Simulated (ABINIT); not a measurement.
Input of an ABINIT 10.8.3 (patched build) run:

run.abi

```
# Pseudopotentials
pp_dirpath "./"
pseudos "Cu.upf, O.upf"

# Structure
acell 2.9004842893 2.9004842893 5.1288 Angstrom
rprim
     0.8073996500    -0.5900049196     0.0000000000
     0.8073996500     0.5900049196     0.0000000000
    -0.1657361228     0.0000000000     0.9861701362
ntypat 2
znucl 29 8
natom 4
typat 1 1 2 2
xred
     0.5000000000     0.0000000000     0.5000000000
     0.0000000000     0.5000000000     0.0000000000
     0.4184000000     0.5816000000     0.7500000000
     0.5816000000     0.4184000000     0.2500000000
chkprim 0
chksymtnons 0
tolsym 1.0e-6

# Plane-wave basis
ecut 1142.878222 eV

# k points
kptopt 1
ngkpt 8 8 4
nshiftk 1
shiftk 0.0 0.0 0.0

# Exchange and correlation
ixc -116133

# Bands and occupations
nband 30
occopt 3
tsmear 0.05 eV

# SCF cycle
nstep 100
tolvrs 1.0e-10

# Output
iomode 3
prtwf 0
prteig 0
prtebands 0
prtden 1
prtvha 1
prtvclmb 1
prtpot 1
prtelf 1
```

Potentials or basis: PseudoDojo NC SR PBEsol v0.4.1 standard.

Command:

```console
$ abinit run.abi > log 2>&1
```

Q: Estimate the band gap on the k mesh.

A: None (metal or under the smearing width).

Q: What does it give for the pressure?

A: -4.0 GPa.

Stress tensor (GPa, compression positive):
```
-4.71  0.00 -0.36
 0.00 -1.39  0.00
-0.36  0.00 -6.02
```

Caveat: the run has no spin polarisation; semilocal functionals often make such compounds metallic where correlation or magnetic order opens a gap, which also shifts bond lengths. With open d or f shells a metallic result of PBEsol can be an artefact of self-interaction; +U or a hybrid may open a gap.

Cost: the PBEsol single point behind this (4 atoms in its input) took 7.3 min (wall time) on one thread of Intel Xeon at 2.7 GHz. The host was shared, so the time is rough.
